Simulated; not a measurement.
## SrTl: computed properties

Method: DFT PBE, scalar-relativistic, plane waves, PAW.

Plane waves to 420 eV, a k mesh through Γ of 10×10×10 on the computed 2-atom cell and Gaussian smearing (0.10 eV); no spin polarisation.

The structure is relaxed at this level of theory with its symmetry kept. Whether it is the stable form of this composition wasn't checked.

```cif
data_structure
_symmetry_space_group_name_H-M 'Pm-3m'
_symmetry_Int_Tables_number 221
_cell_length_a 4.1119
_cell_length_b 4.1119
_cell_length_c 4.1119
_cell_angle_alpha 90.000
_cell_angle_beta 90.000
_cell_angle_gamma 90.000
_cell_volume 69.52
loop_
_atom_site_label
_atom_site_type_symbol
_atom_site_symmetry_multiplicity
_atom_site_Wyckoff_symbol
_atom_site_fract_x
_atom_site_fract_y
_atom_site_fract_z
_atom_site_occupancy
Sr1 Sr 1 a 0.00000 0.00000 0.00000 1
Tl1 Tl 1 b 0.50000 0.50000 0.50000 1
```

| Item | Value |
| --- | --- |
| Space group | Pm-3m (No. 221) |
| Volume per atom | 34.76 Å³ |
| Formation energy from the elements' standard states (uncorrected) | -0.435 eV/atom |
| Kohn–Sham band gap | none (metal) |
| Density of states at the Fermi level | 1.12 states/eV per cell |
| Löwdin character within 0.5 eV of the Fermi level | Tl 6p 79 %, unprojected 13 % |
| Bader charges (e) | Sr (1 in the cell) 1.21, Tl (1 in the cell) -1.21 |

Spin-orbit coupling is left out, which matters for the bands of heavy elements.

Cost: 1 run of about 0.65 core-minutes, on Intel Xeon Processor @ 2.50GHz (Skylake/Cascade Lake) (shared hosts).